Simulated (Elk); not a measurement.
## SmP: near-edge spectrum at the P L2,3 edge

```
CELL_PARAMETERS angstrom
0.00000 2.88000 2.88000
2.88000 0.00000 2.88000
2.88000 2.88000 0.00000
ATOMIC_POSITIONS crystal
Sm 0.00000 0.00000 0.00000
P 0.50000 0.50000 0.50000
```

Atoms are numbered in the order listed.

The cell comes from COD entry 9008718, which wasn't checked; take it as a given geometry.

Semilocal functionals without a Hubbard term describe localised f shells poorly; where the shell is localised, the real material differs.

Runs of this kind can end on a higher state of the open shell or of the magnetic order, so this needn't be the ground state of the method.

Level of theory: DFT, PBE, all-electron APW+lo, Dirac cores, scalar-relativistic bands with second-variational spin-orbit coupling (Elk 11.2.3 with local patches).

Sampling and basis: a Γ-centred 10×10×10 k mesh, Fermi–Dirac smearing of 0.272 eV, R·Kmax = 8 on the mean sphere radius, lmax = 10, spin-polarised from start moments Sm1 up, magnetisation along z, ending with a spin moment of 5.23 μB in the cell; Elk's stock basis has no local orbital for empty d or f shells, so empty levels can lie too high; no run of a second program bears this one out, and levels, gaps and moments can depend on Elk's basis and start; Elk's second-variational spin–orbit coupling lacks p1/2 local orbitals, so p splittings of heavy atoms come out low, by 10 to 20 %.

The P 2p shell is put among the bands by a local orbital, and Im ε is summed over dipole transitions between independent particles: no core hole and no many-body shifts, Lorentzian width 0.27 eV, then smoothed by a Gaussian of σ = 0.45 eV. The mean is that of the xx, yy and zz components. Energies count from the threshold (the core level to the lowest empty state), 117 eV on the Kohn–Sham scale; measured edges lie higher. Transitions from the deeper spin–orbit partner start 0.9 eV higher, and overlap the range shown. Heights depend on the basis, and the smearing of the occupations adds weight just under the threshold. Peak positions grow less certain, by 1 to 2 eV, past some 12 eV over an onset, and fine ripples come from the finite k mesh.

Intensity scaled to 100 at the maximum of the mean:

| E − threshold (eV) | mean |
| --- | --- |
| -1.5 | 5 |
| -0.9 | 6 |
| -0.3 | 7 |
| 0.3 | 8 |
| 0.9 | 10 |
| 1.5 | 14 |
| 2.1 | 20 |
| 2.6 | 28 |
| 3.2 | 35 |
| 3.8 | 42 |
| 4.4 | 51 |
| 5.0 | 62 |
| 5.6 | 74 |
| 6.2 | 87 |
| 6.7 | 98 |
| 7.3 | 98 |
| 7.9 | 87 |
| 8.5 | 73 |
| 9.1 | 60 |
| 9.7 | 55 |
| 10.3 | 58 |
| 10.8 | 63 |
| 11.4 | 66 |
| 12.0 | 64 |
| 12.6 | 60 |
| 13.2 | 61 |
| 13.8 | 71 |
| 14.4 | 85 |
| 14.9 | 92 |
| 15.5 | 86 |
| 16.1 | 74 |
| 16.7 | 66 |
| 17.3 | 64 |
| 17.9 | 68 |

Task: List the distinct peaks of the mean spectrum (prominence of 5 units or more within this range), on the full energy grid.

Result: 7.1 eV (100), 11.4 eV (66), 14.9 eV (92).

Run time: the Elk run behind this (2 atoms in its input) took 17 min (wall time) on one thread (processor not recorded).
